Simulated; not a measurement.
# Mg: pressure against volume

Aim: scale the cell of Mg up and down at fixed shape and fractional positions, and get the equilibrium volume and bulk modulus with LAPW, PAW and all-electron datasets made for the crystal.

This is Mg in the bcc structure; at room conditions it is hcp.

Program: an electronic-structure code. Level of theory: DFT r²SCAN, scalar-relativistic. These are calculated values, not measurements.

## (1) The starting structure

The structure is cubic, space group Im-3m (No. 229). Conventional cell: a = 3.546 Å, b = 3.546 Å, c = 3.546 Å, α = 90.00°, β = 90.00°, γ = 90.00°. Mg (site symmetry m-3m) has 8 Mg at 3.07 Å as nearest neighbours.

Structure file:

```
CELL_PARAMETERS angstrom
-1.77276 1.77276 1.77276
1.77276 -1.77276 1.77276
1.77276 1.77276 -1.77276
ATOMIC_POSITIONS crystal
Mg 0.00000 0.00000 0.00000
```

The cell is one relaxed in the Materials Project, used as it stands.

## (2) Volume × 0.95, LAPW

The input, input.yaml:

```yaml
crystal:
  lattice:
    - [-1.7427118351, 1.7427118351, 1.7427118351]
    - [1.7427118351, -1.7427118351, 1.7427118351]
    - [1.7427118351, 1.7427118351, -1.7427118351]
  atoms:
    - { symbol: Mg, position: [0.0, 0.0, 0.0] }
kpoints:
  mp_grid: { grid: [14, 14, 14] }
scf:
  occupations: { method: fermi_dirac, width: 0.08 }
hamiltonian:
  xc: r2scan
  pseudopotentials: { kind: all_electron, lapw: { basis_error: 0.001 } }
output:
  forces: true
  stress: true
  eigenvalues: true
```

Standard output (excerpt; [...] marks lines left out):

```text
LAPW: plane waves up to 5.712 Å⁻¹, error target 1.0e-3 eV per atom; small_component_spin mean_spin; Mg in spheres of 1.509 Å, 10 of its electrons in bands, Dirac shells []
[...]
Pseudopotentials: kind: all_electron
Pseudopotential: Mg, LAPW, valence charge 10, Koelling and Harmon's equation, gaussian nucleus
Functional definition: r2SCAN
[...]
Crystal: 1 atoms, lattice volume = 21.171 Å³
Basis set: ecut = 124.31725139853445 eV, 79 PW (Γ), exchange–correlation at level 3
Bands: 9, of which v1, the nominal top of the filled ones, is band 5 counted from 1 (4 counted from 0)
Symmetry: 48 space group operations
Space group: Im-3m (ITA 229), of the structure as read, at distance tolerance 2.8e-5 Å
k-points: 104 of 2744
[...]
SCF iter   1: F=—  HF=-5453.982214 eV  |F-HF|=—  |Δ(HF+E_count)|=         —  Δρ=9.64e-3  dr2=1.70e-2  dr2_τ=1.66e-3  ethr=1.70e-4  ⟨swp⟩=3.3  Hψ=7429  notcnv=0
[...]
SCF iter   5: F=-5454.041470 eV  HF=-5454.041470 eV  |F-HF|=3.77e-7  |Δ(HF+E_count)|=   2.94e-6  Δρ=9.78e-6  dr2=1.68e-8  dr2_τ=1.94e-9  ethr=1.97e-10  ⟨swp⟩=2.7  Hψ=2610  notcnv=0
[...]
SCF converged after 5 iterations
Free energy (F): -5454.041470 eV
[...]
E sigma→0 (E₀):  -5454.037460 eV
Entropy (-TS):   -0.008020 eV (-8.020 meV/atom)
Fermi energy:    6.174356 eV
[...]
--- Forces (eV/Å), atoms counted from 1 ---
  atom   1  Mg    -0.00000000    -0.00000000     0.00000000
[...]
--- Stress (GPa, compression-positive) ---
        2.756945      -0.000000      -0.000000
       -0.000000       2.756945      -0.000000
       -0.000000      -0.000000       2.756945
  P = ⅓ Tr σ = 2.7569 GPa (27.569 kbar)
--- Band table (eV; the first three rows and the last of 104) ---
  k-point 0: bands = ["-72.9524", "-38.0377", "-38.0377", "-38.0377", "-1.6786", "20.5625", "20.5625", "20.5625", "22.8010"]
[...]
```

Wall time 3 s (1 thread, shared host).

Read from it: pressure 2.76 GPa; no gap.

## (3) Volume × 0.95, PAW

input.yaml: that of step 2 with these lines changed.

```diff
@@ -13,3 +13,3 @@
   xc: r2scan
-  pseudopotentials: { kind: all_electron, lapw: { basis_error: 0.001 } }
+  pseudopotentials: { kind: paw }
 output:
@@ -18 +18,2 @@
   eigenvalues: true
+  efg: { contact_densities: true }
```

Standard output (excerpt; [...] marks lines left out):

```text
[...]
Pseudopotentials: kind: paw
Pseudopotential: Mg, paw, valence charge 10, recommended cutoff 500 eV (meta_gga)
[... 1 set-up line as earlier in the session ...]
[...]
Crystal: 1 atoms, lattice volume = 21.171 Å³
Basis set: ecut = 500 eV, 555 PW (Γ), exchange–correlation on 96×96×96 points (64 copies of the dense FFT grid, shifted against one another)
Bands: 9, of which v1, the nominal top of the filled ones, is band 5 counted from 1 (4 counted from 0)
[... 2 set-up lines as earlier in the session ...]
k-points: 104 of 2744
[...]
SCF iter   1: F=—  HF=-1926.367809 eV  |F-HF|=—  |Δ(HF+E_count)|=         —  Δρ=7.53e-3  dr2=3.71e-3  dr2_τ=4.12e-4  ethr=1.77e-3  ⟨swp⟩=5.8  Hψ=6771  notcnv=0
[...]
SCF iter   6: F=-1926.372392 eV  HF=-1926.372392 eV  |F-HF|=2.73e-12  |Δ(HF+E_count)|=   1.64e-9  Δρ=1.21e-7  dr2=6.26e-13  dr2_τ=5.15e-13  ethr=1.09e-11  ⟨swp⟩=1.3  Hψ=2767  notcnv=0
[...]
SCF converged after 6 iterations
Free energy (F): -1926.372392 eV
[...]
E sigma→0 (E₀):  -1926.368376 eV
Entropy (-TS):   -0.008033 eV (-8.033 meV/atom)
Fermi energy:    6.455399 eV
[...]
--- Forces (eV/Å), atoms counted from 1 ---
  atom   1  Mg     0.00000000    -0.00000000     0.00000000
[...]
--- Stress (GPa, compression-positive) ---
        2.770173       0.000000      -0.000000
        0.000000       2.770173      -0.000000
        0.000000      -0.000000       2.770173
  P = ⅓ Tr σ = 2.7702 GPa (27.702 kbar)
--- PAW observables at the nuclei: V_zz in 10²¹ V/m², potentials from the cell's mean, atoms counted from 1 ---
  atom   1  Mg V_zz =    +0.000000   η = 0.0000   by run symmetry: forbidden
            electrostatic potential = -1100.234400 V   contact ρ = 7785.860849 e/Å³
--- Band table (eV; the first three rows and the last of 104) ---
  k-point 0: bands = ["-72.5490", "-37.6232", "-37.6232", "-37.6232", "-1.3958", "20.7888", "20.7888", "20.7888", "23.0392"]
[...]
```

It took 2.8 s on 1 thread, shared host.

This run gives: pressure 2.77 GPa; no gap.

## (4) Volume × 0.95, crystal datasets

input.yaml: that of step 3 with these lines changed.

```diff
@@ -13,3 +13,3 @@
   xc: r2scan
-  pseudopotentials: { kind: paw }
+  pseudopotentials: { kind: all_electron, datasets: crystal }
 output:
```

Standard output (excerpt; [...] marks lines left out):

```text
[...]
[... 1 set-up line as earlier in the session ...]
Pseudopotential: Mg, paw, valence charge 10, recommended cutoff 200 eV (normal), Koelling and Harmon's equation, gaussian nucleus
[... 1 set-up line as earlier in the session ...]
[...]
Crystal: 1 atoms, lattice volume = 21.171 Å³
Basis set: ecut = 200 eV, 141 PW (Γ), exchange–correlation on 60×60×60 points (27 copies of the dense FFT grid, shifted against one another)
Bands: 9, of which v1, the nominal top of the filled ones, is band 5 counted from 1 (4 counted from 0)
[... 2 set-up lines as earlier in the session ...]
k-points: 104 of 2744
[...]
SCF iter   1: F=—  HF=-5453.992184 eV  |F-HF|=—  |Δ(HF+E_count)|=         —  Δρ=1.47e-2  dr2=4.99e-2  dr2_τ=6.19e-4  ethr=4.99e-4  ⟨swp⟩=3.9  Hψ=6293  notcnv=0
[...]
In the spheres:  the bands' charges fall short by 1.8e-6 e at most (sound up to 1e-3)
Fermi energy:    6.174166 eV
[...]
  The terms above E_closure are by the made datasets' own strengths, without shells solved beside the bands.
--- Forces (eV/Å), atoms counted from 1 ---
  atom   1  Mg    -0.00000000     0.00000000    -0.00000000
[...]
--- Stress (GPa, compression-positive) ---
        2.748635      -0.000000      -0.000000
       -0.000000       2.748635       0.000000
       -0.000000       0.000000       2.748635
  P = ⅓ Tr σ = 2.7486 GPa (27.486 kbar)
--- PAW observables at the nuclei: V_zz in 10²¹ V/m², potentials from the cell's mean, atoms counted from 1 ---
  atom   1  Mg V_zz =    -0.000000   η = 0.0000   by run symmetry: forbidden
            electrostatic potential = -1099.743512 V   contact ρ = 7788.419338 e/Å³
--- Band table (eV; the first three rows and the last of 104) ---
  k-point 0: bands = ["-72.9533", "-38.0386", "-38.0386", "-38.0386", "-1.6785", "20.5622", "20.5622"]
[...]
```

Run time: 5.5 s. Hardware: 1 thread, shared host.

In short: pressure 2.75 GPa; no gap.

## (5) Volume × 0.975, LAPW

The input, input.yaml:

```yaml
crystal:
  lattice:
    - [-1.7578666117, 1.7578666117, 1.7578666117]
    - [1.7578666117, -1.7578666117, 1.7578666117]
    - [1.7578666117, 1.7578666117, -1.7578666117]
  atoms:
    - { symbol: Mg, position: [0.0, 0.0, 0.0] }
kpoints:
  mp_grid: { grid: [14, 14, 14] }
scf:
  occupations: { method: fermi_dirac, width: 0.08 }
hamiltonian:
  xc: r2scan
  pseudopotentials: { kind: all_electron, lapw: { basis_error: 0.001 } }
output:
  forces: true
  stress: true
  eigenvalues: true
```

Standard output (excerpt; [...] marks lines left out):

```text
LAPW: plane waves up to 5.637 Å⁻¹, error target 1.0e-3 eV per atom; small_component_spin mean_spin; Mg in spheres of 1.522 Å, 10 of its electrons in bands, Dirac shells []
[...]
[... 3 set-up lines as earlier in the session ...]
[...]
Crystal: 1 atoms, lattice volume = 21.728 Å³
Basis set: ecut = 121.06354490286674 eV, 55 PW (Γ), exchange–correlation at level 3
Bands: 9, of which v1, the nominal top of the filled ones, is band 5 counted from 1 (4 counted from 0)
[... 2 set-up lines as earlier in the session ...]
k-points: 104 of 2744
[...]
SCF iter   1: F=—  HF=-5453.989103 eV  |F-HF|=—  |Δ(HF+E_count)|=         —  Δρ=9.49e-3  dr2=1.73e-2  dr2_τ=1.38e-3  ethr=1.72e-4  ⟨swp⟩=3.3  Hψ=7420  notcnv=0
[...]
SCF iter   5: F=-5454.048865 eV  HF=-5454.048864 eV  |F-HF|=3.74e-7  |Δ(HF+E_count)|=   3.04e-6  Δρ=9.65e-6  dr2=1.70e-8  dr2_τ=1.83e-9  ethr=1.66e-10  ⟨swp⟩=2.8  Hψ=2637  notcnv=0
[...]
SCF converged after 5 iterations
Free energy (F): -5454.048865 eV
[...]
E sigma→0 (E₀):  -5454.044871 eV
Entropy (-TS):   -0.007988 eV (-7.988 meV/atom)
Fermi energy:    5.951767 eV
[...]
--- Forces (eV/Å), atoms counted from 1 ---
  atom   1  Mg    -0.00000000    -0.00000000     0.00000000
[...]
--- Stress (GPa, compression-positive) ---
        1.533526      -0.000000       0.000000
       -0.000000       1.533526      -0.000000
        0.000000      -0.000000       1.533526
  P = ⅓ Tr σ = 1.5335 GPa (15.335 kbar)
--- Band table (eV; the first three rows and the last of 104) ---
  k-point 0: bands = ["-73.2100", "-38.2970", "-38.2970", "-38.2970", "-1.7785", "20.1570", "20.1570", "20.1570", "22.3671"]
[...]
```

Wall time 2.9 s (1 thread, shared host).

Result: pressure 1.53 GPa; no gap.

## (6) Volume × 0.975, PAW

input.yaml: that of step 5 with these lines changed.

```diff
@@ -13,3 +13,3 @@
   xc: r2scan
-  pseudopotentials: { kind: all_electron, lapw: { basis_error: 0.001 } }
+  pseudopotentials: { kind: paw }
 output:
@@ -18 +18,2 @@
   eigenvalues: true
+  efg: { contact_densities: true }
```

Standard output (excerpt; [...] marks lines left out):

```text
[...]
[... 3 set-up lines as earlier in the session ...]
[...]
Crystal: 1 atoms, lattice volume = 21.728 Å³
Basis set: ecut = 500 eV, 555 PW (Γ), exchange–correlation on 96×96×96 points (64 copies of the dense FFT grid, shifted against one another)
Bands: 9, of which v1, the nominal top of the filled ones, is band 5 counted from 1 (4 counted from 0)
[... 2 set-up lines as earlier in the session ...]
k-points: 104 of 2744
[...]
SCF iter   1: F=—  HF=-1926.375373 eV  |F-HF|=—  |Δ(HF+E_count)|=         —  Δρ=7.50e-3  dr2=3.79e-3  dr2_τ=3.67e-4  ethr=1.77e-3  ⟨swp⟩=5.8  Hψ=6762  notcnv=0
[...]
SCF iter   6: F=-1926.379862 eV  HF=-1926.379862 eV  |F-HF|=5.00e-12  |Δ(HF+E_count)|=   1.94e-9  Δρ=1.46e-7  dr2=1.61e-12  dr2_τ=4.45e-13  ethr=1.37e-11  ⟨swp⟩=1.3  Hψ=2763  notcnv=0
[...]
SCF converged after 6 iterations
Free energy (F): -1926.379862 eV
[...]
E sigma→0 (E₀):  -1926.375861 eV
Entropy (-TS):   -0.008001 eV (-8.001 meV/atom)
Fermi energy:    6.225660 eV
[...]
--- Forces (eV/Å), atoms counted from 1 ---
  atom   1  Mg     0.00000000     0.00000000     0.00000000
[...]
--- Stress (GPa, compression-positive) ---
        1.549276       0.000000      -0.000000
        0.000000       1.549276      -0.000000
       -0.000000       0.000000       1.549276
  P = ⅓ Tr σ = 1.5493 GPa (15.493 kbar)
--- PAW observables at the nuclei: V_zz in 10²¹ V/m², potentials from the cell's mean, atoms counted from 1 ---
  atom   1  Mg V_zz =    +0.000000   η = 0.0000   by run symmetry: forbidden
            electrostatic potential = -1099.955715 V   contact ρ = 7785.807614 e/Å³
--- Band table (eV; the first three rows and the last of 104) ---
  k-point 0: bands = ["-72.8149", "-37.8909", "-37.8909", "-37.8909", "-1.5027", "20.3783", "20.3783", "20.3783", "22.5996"]
[...]
```

Run time: 2.8 s. Hardware: 1 thread, shared host.

This run gives: pressure 1.55 GPa; no gap.

(Part 1 of 2 ends here.)
